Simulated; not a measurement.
Input file:

```yaml
crystal:
  lattice:
    - [-2.3020730536, 2.3020730536, 3.4891209047]
    - [2.3020730536, -2.3020730536, 3.4891209047]
    - [2.3020730536, 2.3020730536, -3.4891209047]
  atoms:
    - { symbol: Be, position: [0.75, 0.25, 0.5] }
    - { symbol: S, position: [0.0, 0.0, 0.0] }
    - { symbol: O, position: [0.3541619237, -0.0080384245, 0.1061351337] }
    - { symbol: O, position: [1.0080384245, 0.1141735582, 0.3622003483] }
    - { symbol: O, position: [0.8858264418, 0.2480267901, 0.8938648663] }
    - { symbol: O, position: [0.7519732099, 0.6458380763, 0.6377996517] }
basis:
  ecutwfc: 500
kpoints:
  mp_grid: { grid: [8, 8, 8] }
  band_path:
    path:
      - [[0.0, 0.0, 0.0], [0.0, 0.0, 0.5], [0.25, 0.25, 0.25], [0.0, 0.5, 0.0], [0.0, 0.0, 0.0], [0.5, 0.5, -0.5], [0.35882938, 0.64117062, -0.35882938]]
      - [[-0.35882938, 0.35882938, 0.35882938], [0.0, 0.0, 0.0]]
      - [[0.0, 0.0, 0.5], [-0.21765877, 0.21765877, 0.5]]
      - [[0.5, 0.5, -0.21765877], [0.5, 0.5, -0.5]]
    npoints: 14
hamiltonian:
  xc: r2scan
scf:
  occupations: { method: gaussian, width: 0.02 }
  n_extra_bands: 15
output:
  forces: true
  stress: true
  eigenvalues: true
  populations: true
  dos: { projected: true, de: 0.02, nscf_kmesh: { grid: [12, 12, 12] } }
  bader: true
  write_density: true
  write_potential: true
  elf: true
  volumetric_format: npy
```

Launched with
```bash
dft run input.yaml --threads 1 --pin off --max-ram 2560MiB --backend cpu --events-out ev --progress --plain --runs-dir out
```

The calculation used an electronic-structure code, DFT r2SCAN, scalar-relativistic, plane waves, PAW.

From the run's log, abridged:

```
scf.n_extra_bands = 15 over 16 filled bands (N_el = 32.0): the run solves 31 bands
Pseudopotentials: kind: paw
Pseudopotential: Be, paw, valence charge 2, recommended cutoff 500 eV (meta_gga)
Pseudopotential: S, paw, valence charge 6, recommended cutoff 500 eV (meta_gga)
Pseudopotential: O, paw, valence charge 6, recommended cutoff 500 eV (meta_gga)
Functional definition: r2SCAN
Crystal: 6 atoms, lattice volume = 73.963 Å³
Basis set: ecut = 500 eV, 1897 PW (Γ), exchange–correlation on 144×144×144 points (64 copies of the dense FFT grid, shifted against one another)
Bands: 31, of which v1, the nominal top of the filled ones, is band 16 counted from 1 (15 counted from 0)
Symmetry: 4 space group operations
Space group: I-4 (ITA 82), of the structure as read, at distance tolerance 4.2e-5 Å
k-points: 78 of 512 (time reversal used)
Initial density: superposition of atomic densities (neutral atoms: chi_scale 0, normalization atom), corrected by the library's trained network
Initial wavefunctions: pseudopotential atomic-orbital guess
Functional: x = r2scan, c = r2scan; τ floored in thin density (d = 2e-4 eV/Å³)
SCF iter   1: F=—  HF=-3274.751708 eV  |F-HF|=—  |Δ(HF+E_count)|=         —  Δρ=9.21e-3  dr2=6.55e-2  dr2_τ=6.00e-1  ethr=1.77e-3  ⟨swp⟩=6.8  Hψ=14425  notcnv=0  defer=141
SCF iter   2: F=—  HF=-3274.918405 eV  |F-HF|=—  |Δ(HF+E_count)|=   1.67e-1  Δρ=5.21e-3  dr2=8.60e-3  dr2_τ=3.06e-3  ethr=2.05e-4  ⟨swp⟩=3.0  Hψ=4946  notcnv=0  defer=743
SCF iter   3: F=—  HF=-3274.919235 eV  |F-HF|=—  |Δ(HF+E_count)|=   8.30e-4  Δρ=2.27e-3  dr2=1.58e-3  dr2_τ=1.63e-4  ethr=2.69e-5  ⟨swp⟩=2.1  Hψ=2862  notcnv=0  defer=743
SCF iter   4: F=—  HF=-3274.917844 eV  |F-HF|=—  |Δ(HF+E_count)|=   1.39e-3  Δρ=5.52e-4  dr2=6.42e-5  dr2_τ=1.56e-5  ethr=4.93e-6  ⟨swp⟩=2.1  Hψ=2706  notcnv=0  defer=743
SCF iter   5: F=—  HF=-3274.917927 eV  |F-HF|=—  |Δ(HF+E_count)|=   8.30e-5  Δρ=1.04e-4  dr2=3.63e-6  dr2_τ=5.40e-7  ethr=2.01e-7  ⟨swp⟩=2.7  Hψ=2915  notcnv=0  defer=743
SCF iter   6: F=—  HF=-3274.917933 eV  |F-HF|=—  |Δ(HF+E_count)|=   5.91e-6  Δρ=2.41e-5  dr2=1.63e-7  dr2_τ=3.79e-8  ethr=1.13e-8  ⟨swp⟩=2.0  Hψ=2482  notcnv=0  defer=743
SCF iter   7: F=-3274.917934 eV  HF=-3274.917934 eV  |F-HF|=9.41e-9  |Δ(HF+E_count)|=   3.13e-7  Δρ=3.75e-6  dr2=2.80e-9  dr2_τ=9.67e-10  ethr=3.13e-10  ⟨swp⟩=14.7  Hψ=18627  notcnv=0
SCF 1 converged in 7 iterations: F = -3274.917934 eV  dr2 = 2.80e-9
SCF converged after 7 iterations
Free energy (F): -3274.917934 eV
Harris-Foulkes:  -3274.917934 eV  (|F-HF|=9.41e-9)
Internal energy: -3274.917934 eV  (E = F + TS)
E sigma→0 (E₀):  -3274.917934 eV
Fermi energy:    4.551268 eV
--- Per-component energies (eV) ---
  E_band       = -222.855507
  E_kinetic    = 848.506603
  E_local      = -2263.841591  (includes V_loc(G=0)·N_el)
  E_nonlocal   = 220.080161
  E_hartree    = 819.333220
  E_xc         = -403.688476
  E_vxc        = -542.317482  (∫ρ·V_xc dr)
  E_paw        = -1313.633154  (= ΣΔE_a)
  E_vpaw       = -158.865770  (= ΣTr[D̂ρ^β])
  E_aug_tail   = 0.003982  (compensation charges beyond the density's cutoff)
  E_vtau       = 34.912594  (kinetic-family band-sum trace: ∫τ·v_τ [+ j·A + Jᵃ·Aᵃ] dr)
  E_ewald      = -1181.429121
  E_core_change = -0.249557  (= ΣΔE_core)
  E_smearing   =  0.000000  (= −TS)
--- Forces (eV/Å), atoms counted from 1 ---
  atom   1  Be     0.00000000     0.00000000     0.00000000
  atom   2  S      0.00000000     0.00000000     0.00000000
  atom   3  O      0.31361332    -0.45016109    -0.33418880
  atom   4  O     -0.45016109    -0.31361332     0.33418880
  atom   5  O     -0.31361332     0.45016109    -0.33418880
  atom   6  O      0.45016109     0.31361332     0.33418880
--- Stress (GPa, compression-positive) ---
       -5.113809      -0.000035       0.000000
        0.000035      -5.113809       0.000000
        0.000000       0.000000      -4.947244
  P = ⅓ Tr σ = -5.0583 GPa (-50.583 kbar)
--- Band table (eV; the first three rows and the last of 78) ---
  k-point 0: bands = ["-22.8807", "-18.5754", "-18.5754", "-18.4205", "-9.4156", "-6.0388", "-6.0388", "-5.6040", "-2.3544", "-1.6702", "-0.8192", "-0.8192", "-0.7370", "-0.1391", "0.6586", "0.6586", "8.3410", "9.7929", "11.3153", "11.3153", "12.2184", "15.2125", "15.2125", "16.1263", "16.4689", "17.0258", "17.4883", "18.4843", "19.1603", "19.1603", "20.6044"]
  k-point 1: bands = ["-22.8548", "-18.6293", "-18.5826", "-18.4333", "-9.2935", "-6.1351", "-5.9443", "-5.5199", "-2.3897", "-1.6199", "-1.0575", "-0.8895", "-0.8427", "-0.0182", "0.6372", "0.6863", "8.6912", "9.9412", "11.1577", "11.3130", "12.2037", "14.9344", "15.1616", "15.7239", "16.7095", "16.8953", "17.6766", "18.1243", "19.3786", "19.5580", "20.8761"]
  k-point 2: bands = ["-22.7903", "-18.7570", "-18.5987", "-18.4675", "-8.9736", "-6.3372", "-5.6964", "-5.3769", "-2.4588", "-1.5686", "-1.4909", "-1.1967", "-0.9641", "0.2300", "0.5950", "0.7348", "9.4713", "10.2964", "10.9058", "11.4000", "12.1283", "14.3815", "14.9751", "15.2847", "16.0086", "17.0175", "17.9849", "18.3214", "19.7662", "20.1539", "20.6473"]
  k-point 77: bands = ["-22.6981", "-18.8586", "-18.6258", "-18.6258", "-8.2052", "-6.1296", "-5.3450", "-5.3450", "-2.4002", "-1.9562", "-1.8828", "-1.6767", "-1.6767", "-0.1208", "0.7255", "0.7255", "10.6830", "10.7716", "10.7716", "11.0551", "12.5416", "13.9794", "16.0853", "16.1723", "16.1723", "16.6746", "17.5160", "18.9516", "19.5119", "19.5119", "19.5640"]
--- Löwdin populations: 6 sites ---
  site symbol q [e]
     0     Be      0.3959
     1      S      3.4000
     2      O      6.8812
     3      O      6.8812
     4      O      6.8812
     5      O      6.8812
  spilling = 0.021232 (of n_electrons = 32.000000)
--- Bader charges: 6 sites ---
  site symbol charge [e]  shift [e]
     0     Be      1.7823     0.0004
     1      S      4.1002     0.0217
     2      O     -1.4706     0.0053
     3      O     -1.4706     0.0053
     4      O     -1.4706     0.0053
     5      O     -1.4706     0.0053
  estimated error of the sums over rays = 5.5e-4 e
```

Self-consistency was reached.

Time: 3.4 min on 1 thread of Arm Neoverse V2, with other jobs on the host, peak memory 0.82 GiB.